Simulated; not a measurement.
Crystal: SrCu2As2.

```
Sr As Cu
1.0
    -2.09277    2.09277    5.41093
     2.09277   -2.09277    5.41093
     2.09277    2.09277   -5.41093
Sr As Cu
1 2 2
Direct
  0.00000 0.00000 0.00000
  0.37027 0.37027 0.00000
  0.62973 0.62973 0.00000
  0.75000 0.25000 0.50000
  0.25000 0.75000 0.50000
```

The cell is a database's computed one.

* Program: an electronic-structure code
* Task: single point
* Functional: PBE
* Potentials or basis: built-in PAW
* Cutoff: 420 eV (not typed: the program's choice for these potentials)
* k mesh: 9 × 9 × 9
* Occupations: fermi-dirac, width 0.05 eV
* Spin: no spin polarisation

On this cell: pressure 2.0 GPa; largest force 0.158 eV/Å; band gap on the k mesh none (metal or under the smearing width).

The same run follows on a disturbed copy (atoms moved at random, drawn with an rms of 0.05 Å):

```xyz
5
Lattice="-2.0928 2.0928 5.4109 2.0928 -2.0928 5.4109 2.0928 2.0928 -5.4109" Properties=species:S:1:pos:R:3 pbc="T T T"
Sr    0.0471    0.0164   -0.0720
As    0.0130    0.0461    4.0629
As    0.0240    0.0155    6.7678
Cu   -0.0222    2.1006    2.6657
Cu    2.0735    0.0099    2.7028
```

Question: What does the disturbed cell give?

Answer: The energy (extrapolated to zero smearing) moves by +5.0 meV/atom; pressure 1.5 GPa; largest force 0.402 eV/Å; band gap on the k mesh none (metal or under the smearing width).

Forces in eV/Å, atoms in the order of the input:
```
Sr  -0.125  0.051  0.203
As  -0.021 -0.145 -0.375
As  -0.126 -0.014  0.179
Cu   0.185  0.113  0.060
Cu   0.087 -0.005 -0.067
```

Stress tensor (GPa, compression positive):
```
 1.61 -0.03  0.12
-0.03  1.35 -0.21
 0.12 -0.21  1.68
```

Of two timed runs behind this (PBE single point; inputs of 5 atoms), the shorter took 9.1 s of wall time and the longer 77 s, on 2 threads of Arm Neoverse V2. Launch command: `dft run input.yaml --threads 2 --pin off --max-ram 5120MiB --backend cpu --events-out ev --progress --plain --runs-dir out`. The hosts were shared, and the program was a development build.
